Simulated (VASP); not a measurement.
ScAg under changes of volume

One of the cells (20.258 Å³/atom); the others are scaled copies at fixed shape and fractional positions:

```xyz
2
Lattice="3.4346 0.0000 0.0000 0.0000 3.4346 0.0000 0.0000 0.0000 3.4346" Properties=species:S:1:pos:R:3 pbc="T T T"
Ag    0.0000    0.0000    0.0000
Sc    1.7173    1.7173    1.7173
```

| Quantity | Value |
| --- | --- |
| Program | VASP 6.6.1 |
| Functional | PBE |
| Potentials or basis | VASP PAW PBE potentials, release 64 (Ag, Sc_sv) |
| Cutoff | 520 eV |
| k mesh | 8 × 8 × 8 |
| Occupations | fermi-dirac, width 0.05 eV |
| Spin | no spin polarisation |

```tsv
volume (Å³/atom)	energy over the lowest point (meV/atom)	pressure (GPa)
18.669	?	?
19.066	21.58	5.8
19.464	9.60	3.7
20.258	0.00	0.2
20.655	1.40	-1.3
21.052	6.35	-2.7
```

Problem. What does the run at 18.669 Å³/atom give?

Solution. Energy over the lowest point 39.06 meV/atom; pressure 8.2 GPa.

Worked out: A Birch-Murnaghan fit of order 3 (a polynomial in V^(-2/3)) to the other rows has its minimum at 20.31 Å³/atom with B0 = V·E''(V) = 81 GPa and B' = 4.5. It gives 39.05 meV/atom at 18.669 Å³/atom, against the run's 39.06, and -dE/dV = 8.2 GPa, against 8.2.

Energies are extrapolated to zero smearing.

Run times: 6 timed runs behind this (PBE equation of state; inputs of 2 atoms) took 14 to 16 s of wall time each (median 15 s), on one MPI rank of AMD EPYC 9R45 (Zen 5). Launch command: `mpirun -np 1 vasp_std > vasp.out`. The hosts were shared, so the times are rough.
